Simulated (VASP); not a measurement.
Crystal: SiC (Moissanite 3C).

```
Si C
1.0
     0.00000    2.17900    2.17900
     2.17900    0.00000    2.17900
     2.17900    2.17900    0.00000
Si C
1 1
Direct
  0.00000 0.00000 0.00000
  0.75000 0.75000 0.75000
```

Base run:

- Program: VASP 6.6.1
- Functional: PBEsol
- Potentials or basis: VASP PAW PBE potentials, release 64 (Si, C)
- Cutoff: 520 eV
- k mesh: 10 × 10 × 10
- Occupations: fermi-dirac, width 0.05 eV
- Spin: no spin polarisation

Its results: band gap on the k mesh 1.23 eV, indirect (least direct gap 4.44 eV); pressure 0.2 GPa.

Q: After a change of settings the same cell gave: band gap on the k mesh 1.23 eV, indirect (least direct gap 4.45 eV); pressure -0.3 GPa. Which change was it?
A. functional from PBEsol to LAK; further incar settings from ALGO = Fast; EDIFF = 1e-06; NBANDS = 11 to ALGO = Normal; EDIFF = 1e-06; NBANDS = 11
B. functional from PBEsol to AM05; further incar settings from ALGO = Fast; EDIFF = 1e-06; NBANDS = 11 to ALGO = Normal; EDIFF = 1e-07; NBANDS = 11
C. functional from PBEsol to PBE; cutoff from 520 eV to 500 eV; further incar settings from ALGO = Fast; EDIFF = 1e-06; NBANDS = 11 to ALGO = Normal; EDIFF = 1e-06

A: B.

Caveats: the PAW data sets were made with another functional, which shifts forces and pressure a little.

Cost: 8 timed runs behind this (inputs of 2 atoms) took 15 to 89 s of wall time each (median 27 s), on one MPI rank of various AMD EPYC and Intel Xeon processors. For example: PBEsol band structure, 15 s; AM05 band structure, 17 s; PBE band structure (3 runs), 28 to 89 s each; LAK band structure, 50 s. The times give a sense of scale, and aren't a controlled comparison. The hosts were shared with other jobs.
